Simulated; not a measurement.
**What DFT gives for ScCuO2**

```
Sc O Cu
1.0
     1.58843    0.91708    5.62788
    -1.58843    0.91708    5.62788
     0.00000   -3.66832   11.25576
Sc O Cu
2 4 2
Direct
  0.50000 0.50000 0.25000
  0.50000 0.50000 0.75000
  0.10520 0.10520 0.05260
  0.10520 0.10520 0.55260
  0.89480 0.89480 0.44740
  0.89480 0.89480 0.94740
  0.00000 0.00000 0.00000
  0.00000 0.00000 0.50000
```

Method: PBE, with U_eff = 6.13 eV on Cu d (all-electron-ortho-atomic projectors), no spin polarisation; PAW, plane waves to 420 eV, 7×7×4 Γ-centred mesh, fermi-dirac occupations (width 0.1 eV), atoms fixed.

Problem. What is the character of the valence top and the conduction bottom?

Solution. Within 0.7 eV of the edges, the states project mainly on Cu d (49 %), O p (34 %) and Cu s (12 %) below the gap and on Sc d (62 %) above it.

Problem. How is the charge shared?

Solution. Bader charges in e: Sc +2.02, Cu +0.53, O -1.28. In the mean Sc gives up most and O takes most.

Problem. Where is the largest force?

Solution. The largest is on O3 (and as large on other atoms): 1.51 eV/Å, components (0.00, 0.00, 1.51). It makes 180° with the line to a nearest neighbour, Cu7 at 1.78 Å, pointing away from it.

Problem. What do density and ELF say about some of the short contacts?

Solution. O–Cu at 1.78 Å: least valence density 0.98 e/Å³ and ELF 0.24 there. Sc–O at 2.11 Å: least valence density 0.50 e/Å³ and ELF 0.16 there. These are pseudo-fields; inside the PAW spheres they differ from the all-electron ones.

Problem. Metal or insulator? Give the gap.

Solution. The gap is 3.07 eV, indirect (the least direct gap found is 3.08 eV). A semilocal functional usually gives too small a gap.

Origin: a database entry at a rescaled volume. Caveats: atoms or cell far from equilibrium.

Timing: the run behind this (8 atoms in its input) took 1.7 min of wall time on one thread (processor not recorded). The program was a development build.
